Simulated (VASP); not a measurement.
A calculation with VASP 6.6.1 of PtS (ASE script, structure typed inline):

Contents of run.py:

```python
from ase import Atoms
from ase.calculators.vasp import Vasp
from ase.dft.bandgap import bandgap

atoms = Atoms(
    ['Pt', 'Pt', 'S', 'S'],
    cell=[[3.49446173, 0.0, 0.0], [0.0, 3.49446173, 0.0], [0.0, 0.0, 6.11629389]],
    scaled_positions=[[0.0, 0.5, 0.0], [0.5, 0.0, 0.5], [0.0, 0.0, 0.25], [0.0, 0.0, 0.75]],
    pbc=True,
)
calc = Vasp(
    directory='calc',
    xc='rpbe',
    pp='PBE',
    setups='recommended',
    pp_version='54',
    prec='Accurate',
    encut=520,
    ediff=1e-06,
    ismear=0,
    sigma=0.05,
    lreal=False,
    lasph=True,
    nelm=60,
    algo='Normal',
    isif=2,
    lwave=False,
    lcharg=False,
    kpts=[8, 8, 5],
    gamma=True,
    nbands=24,
)
atoms.calc = calc

print('energy (eV):', atoms.get_potential_energy())
print('free energy (eV):', atoms.get_potential_energy(force_consistent=True))
print('forces (eV/A):')
print(atoms.get_forces())
print('stress (eV/A^3, Voigt):', atoms.get_stress())
print('Fermi level (eV):', calc.get_fermi_level())
gap, top, bottom = bandgap(calc)
print('band gap (eV):', gap, 'from (spin, k, band)', top, 'to', bottom)
```

Potentials or basis: VASP PAW PBE potentials, release 54 (Pt, S).

Run with:

```bash
$ python run.py
```

The cell comes from a database or a generator and needn't be the stable form of this composition.

Q: Write the same calculation in another form: native input, structure from a POSCAR.

A: As run:

Contents of INCAR:

```
SYSTEM = PtS
PREC = Accurate ; ENCUT = 520
EDIFF = 1E-6 ; ISMEAR = 0
SIGMA = 0.05 ; LREAL = .False.
LASPH = .True. ; NELM = 60
ALGO = Fast ; ISIF = 2
LWAVE = .False. ; LCHARG = .False.
GGA = RP
```

The input KPOINTS:

```
regular mesh
0
Gamma
  8 8 5
  0 0 0
```

Contents of POSCAR:

```
PtS
1.0
    3.4944617300      0.0000000000      0.0000000000
    0.0000000000      3.4944617300      0.0000000000
    0.0000000000      0.0000000000      6.1162938900
Pt S
2 2
Direct
    0.0000000000      0.5000000000      0.0000000000
    0.5000000000      0.0000000000      0.5000000000
    0.0000000000      0.0000000000      0.2500000000
    0.0000000000      0.0000000000      0.7500000000
```

Potentials or basis: VASP PAW PBE potentials, release 54 (Pt, S).

Run with:

```console
$ cat potpaw_PBE.54/Pt/POTCAR potpaw_PBE.54/S/POTCAR > POTCAR
$ mpirun -np 1 vasp_std > vasp.out
```

Both were run:

|  | ASE script, structure typed inline | native input, structure from a POSCAR |
| --- | --- | --- |
| Pressure | 5.0 GPa | 5.0 GPa |
| Band gap on the k mesh | 0.43 eV, direct | 0.43 eV, direct |

Keys that steer only the numerical path or the files written may differ.

Caveat: the PAW data sets were made with another functional, which shifts forces and pressure a little; spin-orbit coupling is left out, which moves the levels of the heavy elements; an odd mesh through Γ misses points on the zone boundary, where band edges often lie.

Cost: of two timed runs behind this (RPBE single point; inputs of 4 atoms), the shorter took 34 s of wall time and the longer 54 s, on one MPI rank of Intel Xeon 6975P-C (Granite Rapids). The hosts were shared, so the times are rough.
